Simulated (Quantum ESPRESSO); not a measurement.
# LaSb (Fm-3m) in Quantum ESPRESSO: notebook, part 2 of 3

Quantum ESPRESSO 7.5. Earlier steps stand in the parts before.

## 3. Phonons, PBE

Input file pw.in:

```
&CONTROL
  calculation = 'scf'
  prefix = 'pwscf'
  outdir = './tmp'
  pseudo_dir = './pseudo'
  tprnfor = .true.
  tstress = .true.
  disk_io = 'low'
/
&SYSTEM
  ibrav = 0
  nat = 2
  ntyp = 2
  ecutwfc = 45
  ecutrho = 360
  nbnd = 20
  occupations = 'smearing'
  smearing = 'mv'
  degauss = 0.01469973
/
&ELECTRONS
  conv_thr = 4d-10
  electron_maxstep = 120
  mixing_beta = 0.5
/
ATOMIC_SPECIES
La   138.9055 la_pbe_v1.uspp.F.UPF
Sb   121.7600 sb_pbe_v1.4.uspp.F.UPF
CELL_PARAMETERS angstrom
   0.0000000000    3.2450000000    3.2450000000
   3.2450000000    0.0000000000    3.2450000000
   3.2450000000    3.2450000000    0.0000000000
ATOMIC_POSITIONS crystal
La     0.0000000000    0.0000000000    0.0000000000
Sb     0.5000000000    0.5000000000    0.5000000000
K_POINTS automatic
7 7 7 0 0 0
```

Input file relax.in:

```
&CONTROL
  calculation = 'vc-relax'
  prefix = 'pwscf'
  outdir = './tmp'
  pseudo_dir = './pseudo'
  tprnfor = .true.
  tstress = .true.
  disk_io = 'low'
  nstep = 40
  forc_conv_thr = 0.0001
  etot_conv_thr = 1d-06
/
&SYSTEM
  ibrav = 0
  nat = 2
  ntyp = 2
  ecutwfc = 45
  ecutrho = 360
  nbnd = 20
  occupations = 'smearing'
  smearing = 'mv'
  degauss = 0.01469973
/
&ELECTRONS
  conv_thr = 4d-10
  electron_maxstep = 120
  mixing_beta = 0.5
/
&IONS
  ion_dynamics = 'bfgs'
/
&CELL
  cell_dynamics = 'bfgs'
  press = 0
  press_conv_thr = 0.2
/
ATOMIC_SPECIES
La   138.9055 la_pbe_v1.uspp.F.UPF
Sb   121.7600 sb_pbe_v1.4.uspp.F.UPF
CELL_PARAMETERS angstrom
   0.0000000000    3.2450000000    3.2450000000
   3.2450000000    0.0000000000    3.2450000000
   3.2450000000    3.2450000000    0.0000000000
ATOMIC_POSITIONS crystal
La     0.0000000000    0.0000000000    0.0000000000
Sb     0.5000000000    0.5000000000    0.5000000000
K_POINTS automatic
7 7 7 0 0 0
```

Input file scf2.in:

```
&CONTROL
  calculation = 'scf'
  prefix = 'pwscf'
  outdir = './tmp'
  pseudo_dir = './pseudo'
  tprnfor = .true.
  tstress = .true.
  disk_io = 'low'
/
&SYSTEM
  ibrav = 0
  nat = 2
  ntyp = 2
  ecutwfc = 45
  ecutrho = 360
  nbnd = 20
  occupations = 'smearing'
  smearing = 'mv'
  degauss = 0.01469973
/
&ELECTRONS
  conv_thr = 1d-13
  electron_maxstep = 120
  mixing_beta = 0.5
  startingpot = 'file'
  startingwfc = 'file'
/
ATOMIC_SPECIES
La   138.9055 la_pbe_v1.uspp.F.UPF
Sb   121.7600 sb_pbe_v1.4.uspp.F.UPF
CELL_PARAMETERS angstrom
   0.0000000000    3.2732054735    3.2732054735
   3.2732054735    0.0000000000    3.2732054735
   3.2732054735    3.2732054735    0.0000000000
ATOMIC_POSITIONS crystal
La     0.0000000000    0.0000000000    0.0000000000
Sb     0.5000000000    0.5000000000    0.5000000000
K_POINTS automatic
7 7 7 0 0 0
```

Input file ph.in:

```
phonons of LaSb
&INPUTPH
  prefix = 'pwscf'
  outdir = './tmp'
  tr2_ph = 1d-18
  fildyn = 'dyn'
  niter_ph = 90
  alpha_mix(1) = 0.4
/
0.0000000000 0.0000000000 0.0000000000
```

Input file dynmat.in:

```
&INPUT
  fildyn = 'dyn'
  asr = 'crystal'
  filout = 'dynmat.disp'
  fileig = 'dynmat.eig'
/
```

Potentials or basis: GBRV 1.5 PBE.

Started as:

```
> OMP_NUM_THREADS=1 mpirun -n 4 pw.x -nk 4 -in pw.in > pw.out
> OMP_NUM_THREADS=1 mpirun -n 4 pw.x -nk 4 -in relax.in > relax.out
> OMP_NUM_THREADS=1 mpirun -n 4 pw.x -nk 4 -in scf2.in > scf2.out
> OMP_NUM_THREADS=1 mpirun -n 4 ph.x -nk 4 -in ph.in > ph.out
> OMP_NUM_THREADS=1 mpirun -n 1 dynmat.x -in dynmat.in > dynmat.out
```

pw.out:

```text
This program is part of the open-source Quantum ESPRESSO suite
     for quantum simulation of materials; please cite
[... 6 lines left out ...]
     using ibrav=0 with symmetry is DISCOURAGED, use correct ibrav instead

     K-points division:     npool     =       4
     Subspace diagonalization in iterative solution of the eigenvalue problem:
     a serial algorithm will be used

     G-vector sticks info
     --------------------
     sticks:   dense  smooth     PW     G-vecs:    dense   smooth      PW
     Sum        1879     931    283                53377    18883    3119

     Using Slab Decomposition

     bravais-lattice index     =            0
     lattice parameter (alat)  =       8.6722  a.u.
     unit-cell volume          =     461.1802 (a.u.)^3
     number of atoms/cell      =            2
[... 293 lines left out ...]

   -22.7419 -17.8318 -17.8297 -17.8035 -17.8019 -17.8017  -6.5457  -6.4190
    -6.3599   1.7208   7.4787   8.6638   8.8829  11.0212  12.0467  12.0836
    12.1260  12.2327  12.2946  12.3581

          k =-0.2020-0.4041 0.6061 (  2352 PWs)   bands (ev):
[... 13 lines left out ...]
   -22.7365 -17.8317 -17.8254 -17.8028 -17.8020 -17.8006  -6.5188  -6.5163
    -6.4152   1.7849   7.8898   8.4042   8.5802  11.4279  11.8500  12.1560
    12.1850  12.2368  12.3181  12.3294

     the Fermi energy is     9.7696 ev

!    total energy              =    -287.70736944 Ry
     estimated scf accuracy    <          1.9E-10 Ry
     smearing contrib. (-TS)   =       0.00042770 Ry
     internal energy E=F+TS    =    -287.70779714 Ry

     The total energy is F=E-TS. E is the sum of the following terms:
     one-electron contribution =     -97.61322111 Ry
     hartree contribution      =      61.93422851 Ry
     xc contribution           =     -93.35928799 Ry
     ewald contribution        =    -158.66951655 Ry

     convergence has been achieved in  10 iterations

     negative rho (up, down):  5.115E-02 0.000E+00

     Forces acting on atoms (cartesian axes, Ry/au):

     atom    1 type  1   force =    -0.00000000    0.00000000    0.00000000
     atom    2 type  2   force =     0.00000000   -0.00000000   -0.00000000

     Total force =     0.000000     Total SCF correction =     0.000000

     Computing stress (Cartesian axis) and pressure

     negative rho (up, down):  5.115E-02 0.000E+00
          total   stress  (Ry/bohr**3)                   (kbar)     P=       14.19
   0.00009647   0.00000000   0.00000000           14.19        0.00        0.00
   0.00000000   0.00009647   0.00000000            0.00       14.19        0.00
   0.00000000   0.00000000   0.00009647            0.00        0.00       14.19

=------------------------------------------------------------------------------=
   JOB DONE.
=------------------------------------------------------------------------------=
```

relax.out:

```text
This program is part of the open-source Quantum ESPRESSO suite
     for quantum simulation of materials; please cite
[... 6 lines left out ...]
     using ibrav=0 with symmetry is DISCOURAGED, use correct ibrav instead

     K-points division:     npool     =       4
[... 1842 lines left out ...]
  -0.00000038  -0.00000000  -0.00000000           -0.06       -0.00       -0.00
  -0.00000000  -0.00000038  -0.00000000           -0.00       -0.06       -0.00
  -0.00000000  -0.00000000  -0.00000038           -0.00       -0.00       -0.06

=------------------------------------------------------------------------------=
   JOB DONE.
=------------------------------------------------------------------------------=
```

scf2.out:

```text
This program is part of the open-source Quantum ESPRESSO suite
     for quantum simulation of materials; please cite
[... 6 lines left out ...]
     using ibrav=0 with symmetry is DISCOURAGED, use correct ibrav instead

     K-points division:     npool     =       4
[... 290 lines left out ...]
  -0.00000040   0.00000000   0.00000000           -0.06        0.00        0.00
   0.00000000  -0.00000040  -0.00000000            0.00       -0.06       -0.00
   0.00000000   0.00000000  -0.00000040            0.00        0.00       -0.06

=------------------------------------------------------------------------------=
   JOB DONE.
=------------------------------------------------------------------------------=
```

Run time: 3.5 min. Hardware: 4 MPI ranks of Arm Neoverse V2, shared host; peak memory 0.84 GiB.

Results:

| Property | Result |
| --- | --- |
| Free energy | -3914.4672 eV |
| Relaxed volume | 35.07 Å³/atom |
| Relaxed cell | a = 4.629 Å, b = 4.629 Å, c = 4.629 Å, α = 60.00°, β = 60.00°, γ = 60.00° |
| Space group after relaxing (to 0.05 Å) | Fm-3m (No. 225) |
| Pressure after relaxing | 0.0 GPa |
| Band gap on the k mesh | none (metal or under the smearing width) |
| Highest phonon frequency at Γ | 110 cm⁻¹ |

Step by step:
| step | energy change (eV) | largest force (eV/Å) | pressure (GPa) | volume (Å³) |
| --- | --- | --- | --- | --- |
| 1 | 0.0000 | 0.0000 | 1.42 | 68.34 |
| 2 | -0.0038 | 0.0000 | 1.01 | 68.84 |
| 3 | -0.0065 | 0.0000 | 0.57 | 69.38 |
| 4 | -0.0078 | 0.0000 | 0.02 | 70.11 |
| 5 | -0.0078 | 0.0000 | 0.00 | 70.14 |

Final structure:
```cif
data_structure
_symmetry_space_group_name_H-M 'P 1'
_symmetry_Int_Tables_number 1
_cell_length_a 4.6290
_cell_length_b 4.6290
_cell_length_c 4.6290
_cell_angle_alpha 60.000
_cell_angle_beta 60.000
_cell_angle_gamma 60.000
_cell_volume 70.14
loop_
_atom_site_label
_atom_site_type_symbol
_atom_site_fract_x
_atom_site_fract_y
_atom_site_fract_z
_atom_site_occupancy
La1 La 0.00000 0.00000 0.00000 1
Sb1 Sb 0.50000 0.50000 0.50000 1
```

Levels at points of the mesh, in eV from the Fermi level:
| k point | band 11 | band 12 | band 13 | band 14 | band 15 | band 16 |
| --- | --- | --- | --- | --- | --- | --- |
| (0.00, 0.00, 0.00) | 0.29 | 0.29 | 0.29 | 1.35 | 1.35 | 1.35 |

Phonon frequencies in cm⁻¹ (negative: imaginary):
```tsv
q point	frequencies
(0.000, 0.000, 0.000)	2 2 2 110 110 110
```

Optical modes at Γ, degenerate ones joined:
| cm⁻¹ | components | symmetry | active in |
| --- | --- | --- | --- |
| 110 | 3 | T1u | IR |

(Part 2 of 3 ends here.)
